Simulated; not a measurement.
# Hf$_{3}$Te$_{2}$: what changed settings do

The reference input for the program (plane-wave DFT with PAW):

```yaml
crystal:
  lattice:
    - [-1.8418260314, 1.8418260314, 9.3584356443]
    - [1.8418260314, -1.8418260314, 9.3584356443]
    - [1.8418260314, 1.8418260314, -9.3584356443]
  atoms:
    - { symbol: Hf, position: [0.9075946, 0.9075946, 0.0] }
    - { symbol: Hf, position: [0.09240541, 0.09240541, 0.0] }
    - { symbol: Hf, position: [0.5, 0.5, 0.0] }
    - { symbol: Te, position: [0.33751677, 0.33751677, 0.0] }
    - { symbol: Te, position: [0.66248323, 0.66248323, 0.0] }
basis:
  ecutwfc: 420
kpoints:
  mp_grid: { grid: [6, 6, 6] }
hamiltonian:
  xc: pbe
scf:
  occupations: { method: gaussian, width: 0.1 }
output:
  forces: true
  stress: true
  eigenvalues: true
```

Command:

```bash
dft run input.yaml --threads 1 --pin off --max-ram 1331MiB --backend cpu --events-out ev --progress --plain --runs-dir out
```

The run converges in 8 SCF iterations on 30 irreducible k-points: pressure 1.45 GPa, largest force 0.299 eV/Å, no gap.

These settings were drawn at random to show what each does; none of the numbers is a converged property of the crystal. Each trial's input is given as a difference from the reference's; energies are extrapolated to zero smearing where there is one, and pressure is positive in compression.

**Question.** Trial 1:

```diff
 kpoints:
-  mp_grid: { grid: [6, 6, 6] }
+  mp_grid: { kspacing: 1.2 }
```

What happens?

**Answer.** The run converges in 9 SCF iterations on 6 irreducible k-points: energy 24.6 meV per atom above the reference, pressure 1.58 GPa, largest force 0.306 eV/Å, no gap.

**Question.** Trial 2:

```diff
 basis:
-  ecutwfc: 420
+  ecutwfc: "25 Ry"
 scf:
+  n_extra_bands: 0
+  max_iter: 56
```

How does this run end?

**Answer.** The program refuses the input:

```text
Error: inconsistent input (scf.n_extra_bands, scf.occupations.method): n_bands = 55 leaves no empty band above the 55 bands per channel that the deck's 110 electrons occupy, and the occupations search for the Fermi level (a smearing at a finite width, or tetrahedra): a level found among occupied bands alone can fill a metal as an insulator …
```

Next try, with these keys changed back:

```diff
 scf:
-  n_extra_bands: 0
```

The run converges in 8 SCF iterations on 30 irreducible k-points: energy 5.94 meV per atom above the reference, pressure 1.48 GPa, largest force 0.300 eV/Å, no gap. It warns that the cutoff lies under the recommended one, 420 eV for these potentials.

**Question.** Trial 3 (volume scaled):

```diff
 crystal:
   lattice:
-    - [-1.8418260314, 1.8418260314, 9.3584356443]
-    - [1.8418260314, -1.8418260314, 9.3584356443]
-    - [1.8418260314, 1.8418260314, -9.3584356443]
+    - [-1.8600631187, 1.8600631187, 9.4510994493]
+    - [1.8600631187, -1.8600631187, 9.4510994493]
+    - [1.8600631187, 1.8600631187, -9.4510994493]
 kpoints:
-  mp_grid: { grid: [6, 6, 6] }
+  mp_grid: { grid: [2, 2, 2], shift: [0.5, 0.5, 0.5] }
 hamiltonian:
+  dispersion: d3bjatm
 scf:
-  occupations: { method: gaussian, width: 0.1 }
+  occupations: { method: fermi_dirac, width: "0.01 Ry" }
```

What does the program give?

**Answer.** The run converges in 9 SCF iterations on 3 irreducible k-points: pressure -2.63 GPa, largest force 0.396 eV/Å, no gap.

**Question.** Trial 4:

```diff
 kpoints:
-  mp_grid: { grid: [6, 6, 6] }
+  mp_grid: { grid: [2, 2, 2] }
 scf:
-  occupations: { method: gaussian, width: 0.1 }
+  occupations: { method: methfessel_paxton, width: 0.21 }
+  n_extra_bands: 12
+magnetization:
+  spin_polarized: true
+  initial_magnetization: 1.0
```

How does this run end?

**Answer.** The run converges in 33 SCF iterations on 4 irreducible k-points: energy 206 meV per atom above the reference, pressure 2.79 GPa, largest force 0.339 eV/Å, no gap, cell moment -1.04 μB. It warns that the state wasn't tested for a lower one.

**Question.** Trial 5:

```diff
 kpoints:
-  mp_grid: { grid: [6, 6, 6] }
+  mp_grid: { grid: [4, 4, 4] }
 scf:
-  occupations: { method: gaussian, width: 0.1 }
+  occupations: { method: gaussian }
+  n_extra_bands: 12
```

What happens?

**Answer.** The run converges in 8 SCF iterations on 13 irreducible k-points: energy 19.4 meV per atom above the reference, pressure 1.47 GPa, largest force 0.085 eV/Å, no gap.

**Question.** Trial 6:

```diff
 scf:
+  max_iter: 60
 output:
+  force: true
```

What happens?

**Answer.** The program refuses the input:

```text
Error: YAML parse error: error: line 25 column 3: unknown field `force`, expected one of write_density, write_potential, write_potential_components, volumetric_format, write_bands, fatbands, populations, hubbard, elf, band_densities, bader, dos, optics, efg, charged_corrections, wannier …
```

**Question.** Trial 7:

```diff
 basis:
-  ecutwfc: 420
+  ecutwfc: 18.0
 hamiltonian:
+  hubbard: { sites: [{ species: Hf, l: d, u_eff: 0.58 }] }
 scf:
-  occupations: { method: gaussian, width: 0.1 }
+  occupations: { method: methfessel_paxton, width: "0.01 Ry" }
+  convergence: { dr2_threshold: "1e-8 eV" }
+  max_iter: 83
```

How does this run end?

**Answer.** The program refuses the input:

```text
Error: inconsistent input (basis.ecutwfc, kpoints): the smallest per-k basis holds n_pw = 20 plane waves (k-point 9, counted from 0 among those solved) but the deck needs at least 56 band(s) per channel, and no run solves more bands than the smallest per-k basis has plane waves …
```

**Question.** Trial 8:

```diff
 kpoints:
-  mp_grid: { grid: [6, 6, 6] }
+  mp_grid: { kspacing: 1.4 }
 scf:
+  algorithm: density_mixing
+  max_iter: 77
```

What happens?

**Answer.** The run converges in 11 SCF iterations on 4 irreducible k-points: energy 216 meV per atom above the reference, pressure 2.96 GPa, largest force 0.331 eV/Å, no gap.